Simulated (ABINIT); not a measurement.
**Ti: equation of state with PBEsol**

Crystal: Ti.

```xyz
1
Lattice="-1.6410 1.6410 1.6410 1.6410 -1.6410 1.6410 1.6410 1.6410 -1.6410" Properties=species:S:1:pos:R:3 pbc="T T T"
Ti    0.0000    0.0000    0.0000
```

This isn't the form of Ti at room conditions, which is hcp.

```json
{"Program": "ABINIT 10.8.3 (patched build)", "Task": "equation of state", "Functional": "PBEsol", "Potentials or basis": "PseudoDojo NC SR PBEsol v0.4.1 standard", "Cutoff": "1143 eV", "k mesh": "11 × 11 × 11", "Occupations": "fermi-dirac, width 0.05 eV", "Spin": "no spin polarisation"}
```

- Equilibrium volume: 16.53 Å³/atom (rough: see the caveat)
- Bulk modulus: 113 GPa (rough)

Energy against volume, from the lowest point:
```tsv
volume (Å³/atom)	energy (meV/atom)
16.616	0.00
16.969	3.75
17.323	12.24
17.676	25.02
18.030	41.70
18.383	61.94
18.737	85.42
```

It took 2.2 min on 1 thread of Intel(R) Xeon(R) Platinum 8488C (Sapphire Rapids), on a shared host, peak memory 0.1 GiB.

Caveat: pressures at fixed basis lie under the slope of the energies; the minimum lies near or beyond the end of the volumes run.
